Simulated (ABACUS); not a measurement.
Write the native input for ABACUS 3.10.1 that does the following.

```
Task                                          : single point
Functional                                    : PBE
Potentials or basis                           : PseudoDojo NC SR 0.4.1 PBE standard
Cutoff                                        : 1225 eV
Density cutoff                                : 4898 eV
Basis                                         : plane waves
k mesh                                        : 10 × 10 × 10
Occupations                                   : fermi-dirac, width 0.05 eV
Spin                                          : collinear spin, ferromagnetic start
Starting moments                              : [3.0, 0.0, 0.0, 0.0] μB
Radial cutoff of the potentials (pseudo_rcut) : 10 bohr
SCF threshold on the density                  : 1e-08
Max SCF steps                                 : 100
Eigensolver                                   : dav
Mixing                                        : broyden
Mixing share                                  : 0.4
Symmetry key                                  : 1
```

Crystal: NaFeO2.

```
Fe Na O
1.0
     1.50900    0.87122    5.33705
    -1.50900    0.87122    5.33705
     0.00000   -1.74245    5.33705
Fe Na O
1 1 2
Direct
  0.48609 0.50312 0.51078
  0.99195 0.03709 0.96726
  0.26708 0.21567 0.22563
  0.76813 0.77898 0.75284
```

The cell is a database's computed one.

The cell isn't the ideal one: atoms moved at random, drawn with an rms of 0.05 Å.

These files were run (other wordings do the same):

INPUT

```
INPUT_PARAMETERS
suffix              NaFeO2
calculation         scf
basis_type          pw
pseudo_dir          ./
symmetry            1
dft_functional      pbe
ecutwfc             90
pseudo_rcut         10
nspin               2
nbands              25
ks_solver           dav
smearing_method     fd
smearing_sigma      0.00367493
scf_thr             1e-08
scf_nmax            100
mixing_type         broyden
mixing_beta         0.4
cal_force           1
cal_stress          1
kpar                4
```

STRU

```
ATOMIC_SPECIES
Fe 55.8450 Fe.upf
Na 22.9898 Na.upf
O 15.9990 O.upf

LATTICE_CONSTANT
1.8897261246

LATTICE_VECTORS
1.5090029946 0.8712232851 5.3370547170
-1.5090029946 0.8712232851 5.3370547170
0.0000000000 -1.7424465703 5.3370547170

ATOMIC_POSITIONS
Direct

Fe
0.0
1
0.4860860000 0.5031200000 0.5107800000 1 1 1 mag 3

Na
0.0
1
-0.0080530000 0.0370870000 -0.0327370000 1 1 1 mag 0

O
0.0
2
0.2670760000 0.2156710000 0.2256290000 1 1 1 mag 0
0.7681320000 0.7789840000 0.7528370000 1 1 1 mag 0
```

KPT

```
K_POINTS
0
Gamma
10 10 10 0 0 0
```

Potentials or basis: PseudoDojo NC SR 0.4.1 PBE standard, plane waves.

Launch:

```sh
$ OMP_NUM_THREADS=1 mpirun -np 4 abacus > log
```

It gave:

| Item | Value |
| --- | --- |
| Pressure | 6.2 GPa |
| Largest force | 0.402 eV/Å |
| Band gap on the k mesh | none (metal or under the smearing width) |
| Net moment | 4.96 μB per cell |
| Absolute moment | 4.96 μB per cell |

Caveat: a cell with one magnetic atom can't hold antiferromagnetic order, which such compounds often take; semilocal functionals often make such compounds metallic where correlation or magnetic order opens a gap, which also shifts bond lengths.

Wall time 21 min on 4 MPI ranks on Intel(R) Xeon(R) Platinum 8488C (Sapphire Rapids), with other jobs on the host, peak memory 2.5 GiB a rank.
